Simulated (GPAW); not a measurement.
KBr:

```
Br K
1.0
     0.00000    3.30000    3.30000
     3.30000    0.00000    3.30000
     3.30000    3.30000    0.00000
Br K
1 1
Direct
  0.50000 0.50000 0.50000
  0.00000 0.00000 0.00000
```

```yaml
Program: GPAW 26.7.0
Task: relaxation of cell and atoms
Functional: revPBE
Potentials_or_basis: the program's PAW data sets (release 1.2.1) made for this functional
Cutoff: 600 eV
Basis: pw
k_mesh: 7 × 7 × 7
Occupations: fermi-dirac, width 0.05 eV
Spin: no spin polarisation
```

At the start: pressure 1.8 GPa; volume 35.94 Å³/atom.

**Question.** Where does the relaxation end?

**Answer.** Over 4 steps the energy falls by 25.4 meV/atom and the volume is 40.76 Å³/atom (+13.4 %); space group Fm-3m (No. 225, to 0.05 Å).

The path:
```
step  energy change (eV)  largest force (eV/Å)  pressure (GPa)  volume (Å³)
   1              0.0000                0.0000            1.84        71.87
   2             -0.0071                0.0000            1.68        72.51
   3             -0.0498                0.0000            0.20        80.30
   4             -0.0507                0.0000            0.03        81.52
```

Final structure:
```cif
data_structure
_symmetry_space_group_name_H-M 'P 1'
_symmetry_Int_Tables_number 1
_cell_length_a 4.8671
_cell_length_b 4.8671
_cell_length_c 4.8671
_cell_angle_alpha 60.000
_cell_angle_beta 60.000
_cell_angle_gamma 60.000
_cell_volume 81.52
loop_
_atom_site_label
_atom_site_type_symbol
_atom_site_fract_x
_atom_site_fract_y
_atom_site_fract_z
_atom_site_occupancy
Br1 Br 0.50000 0.50000 0.50000 1
K1 K 0.00000 0.00000 0.00000 1
```

Caveat: the real-space grid changes only in steps as the cell moves.

Cost: the revPBE cell relaxation behind this (2 atoms in its input) took 46 s on one thread of Arm Neoverse V2. The host was shared, so the time is rough.
